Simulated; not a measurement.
Here is a calculation.

input.yaml

```yaml
crystal:
  lattice:
    - [0.0, 2.96366, 2.96366]
    - [2.96366, 0.0, 2.96366]
    - [2.96366, 2.96366, 0.0]
  atoms:
    - { symbol: Pb, position: [0.0, 0.0, 0.0] }
    - { symbol: F, position: [0.75, 0.75, 0.75] }
    - { symbol: F, position: [0.25, 0.25, 0.25] }
kpoints:
  mp_grid: { grid: [8, 8, 8] }
scf:
  occupations: { method: fermi_dirac, width: 0.05 }
hamiltonian:
  xc: pbesol
  pseudopotentials: { kind: all_electron, lapw: { basis_error: 0.002 } }
output:
  forces: true
  stress: true
relax:
  f_tol: 0.005
  max_steps: 60
  cell: { p_target: 20 }
```

Potentials or basis: all-electron LAPW, scalar-relativistic.

Launch:

```console
$ dft run input.yaml --threads 2 --pin off --max-ram 8192MiB --backend cpu --events-out ev --progress --plain --runs-dir out
```

Problem. Predict the band gap on the k mesh.

Solution. 4.17 eV.

Problem. What does it give for the relaxed volume?

Solution. 14.38 Å³/atom.

Problem. What does it give for the space group after relaxing (to 0.05 Å)?

Solution. Fm-3m (No. 225).

Step by step:
```tsv
step	energy change (eV)	largest force (eV/Å)	volume (Å³)
1	0.0000	0.0000	52.06
2	0.2522	0.0000	44.81
3	0.4996	0.0000	42.61
4	0.4247	0.0000	43.19
5	0.4286	0.0000	43.15
6	0.4286	0.0000	43.15
```

Caveat: the volume moved by over 15 %; spin-orbit coupling is left out, which as a rule narrows the gap of such compounds by several tenths of an eV. A k mesh can miss the band edges.

The PBEsol cell relaxation behind this (3 atoms in its input) took 37 s of wall time on 2 threads of Intel Xeon Platinum 8175M (Skylake/Cascade Lake), with a peak memory of 0.41 GiB. The host was shared, and the program was a development build.
